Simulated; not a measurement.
**Compressing Li3Hg: a fit and a missing row**

Li3Hg, Fm-3m, a = 6.504 Å. The structure is a COD entry; whether it is the stable form wasn't checked. The program: r2SCAN, PAW, 500 eV, Γ-centred 12×12×12 mesh on 4 atoms, Gaussian smearing 0.10 eV; no spin polarisation. Symmetry fixes shape and atoms, so the cell is only scaled; pressure is positive in compression.

| V (Å³/atom) | P (GPa) |
| --- | --- |
| 16.161 | 1.90 |
| 16.677 | ? |
| 17.192 | 0.01 |
| 17.708 | -0.74 |
| 18.224 | -1.38 |

Question: Take V0 = 17.192 Å³/atom, count pressures from its P0 = 0.01 GPa, fit the third-order Birch–Murnaghan form to the other rows, and predict the missing pressure.

Answer: With the Eulerian strain f = ½[(V0/V)^(2/3) − 1] and y = (P − P0)/[3f(1 + 2f)^(5/2)], the form is the line y = B0 + 1.5 B0 (B0′ − 4) f. Rows (f, y): 0.02105, 27.00; -0.00976, 26.91; -0.01906, 26.79. Means f = -0.002590, y = 26.900; Σ(Δf)² = 0.0008815, ΣΔfΔy = 0.004104; the slope is their ratio. y = 26.91 + 4.656 f GPa, so B0 = 26.9 GPa and B0′ = 4 + 2 × (4.656)/(3 × 26.91) = 4.12. At V = 16.677, f = 0.01024, y = 26.958 and P = 0.88 GPa. The run gave 0.88 GPa, the same to the digits shown.

Spin–orbit coupling is left out, which can shift energies with elements as heavy as these.

Wall-clock times with 4 atoms in the input, where recorded: r2SCAN single point (4 runs), 13 to 15 s each; r2SCAN cell relaxation, 42 s. They ran on one thread (processor not recorded). This isn't a like-for-like benchmark. The program was a development build.
